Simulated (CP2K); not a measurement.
Runs of CP2K 2026.2 on NiO2. Symmetry: P-3m1, No. 164, trigonal system. The conventional cell has a = 2.799 Å, b = 2.799 Å, c = 4.618 Å, α = 90.00°, β = 90.00°, γ = 120.00°. Ni (site symmetry -3m) has 6 O at 1.88 Å as nearest neighbours. O (site symmetry 3m) has 3 Ni at 1.88 Å as nearest neighbours. The cell comes from a database or a generator and needn't be the stable form of this composition.

| level | potentials or basis | smearing | EPS_DEFAULT | points a segment of the path (NPOINTS) | bands added on the path | CUTOFF of the grids | pressure (GPa) | moment (μB) | largest force (eV/Å) |
| --- | --- | --- | --- | --- | --- | --- | --- | --- | --- |
| PBE | GTH_POTENTIALS Ni GTH-PBE-q18; POTENTIAL_UZH O GTH-PBE-q6; TZVP-MOLOPT-SR-GTH, TZVP-MOLOPT-PBE-GTH basis | fermi-dirac 0.05 eV | 1.0E-9 | 10 | 2 | 600 Ry | 4.1 | 0.00 | 0.16 |
| r2SCAN | POTENTIAL_UZH Ni GTH-SCAN-q18, O GTH-SCAN-q6; TZVP-MOLOPT-SR-GTH, TZVP-MOLOPT-SCAN-GTH basis | fermi-dirac 0.1 eV | 1.0E-10 | 8 | 4 | 850 Ry | (b) | 0.00 | 0.39 |
| PBEsol | GTH_POTENTIALS Ni GTH-PBE-q18; POTENTIAL_UZH O GTH-PBE-q6; TZVP-MOLOPT-SR-GTH, TZVP-MOLOPT-PBE-GTH basis | fermi-dirac 0.0259 eV | 1.0E-9 | 10 | 2 | 600 Ry | (a) | 0.00 | 0.23 |
| LDA | GTH_POTENTIALS Ni GTH-PADE-q18, O GTH-PADE-q6; TZVP-MOLOPT-SR-GTH, TZVP-MOLOPT-PBE-GTH basis | fermi-dirac 0.0259 eV | 1.0E-10 | 10 | 2 | 600 Ry | -10.5 | 0.00 | (c) |

Alike in all rows: task band structure; spin collinear, ferromagnetic start; cell as given; k mesh 11 × 11 × 6.

Task: Estimate the missing entries.

Result: (a) -3.0; (b) -4.7; (c) 0.66.

Caveats: the basis of atomic orbitals isn't converged, which shifts pressures, moduli and gaps; the potentials were made for another functional, which shifts forces and pressure (some runs).

Wall-clock times with 3 atoms in the input: LDA band structure, 3.1 min; PBEsol band structure, 7.6 min; PBE band structure, 12 min; r2SCAN band structure, 18 min. They ran on one thread of Intel Xeon Platinum 8259CL (Skylake/Cascade Lake). Launch command: `OMP_NUM_THREADS=1 cp2k.psmp -i nio2_bands.inp -o nio2_bands.out`. This isn't a like-for-like benchmark. The hosts were shared with other jobs.
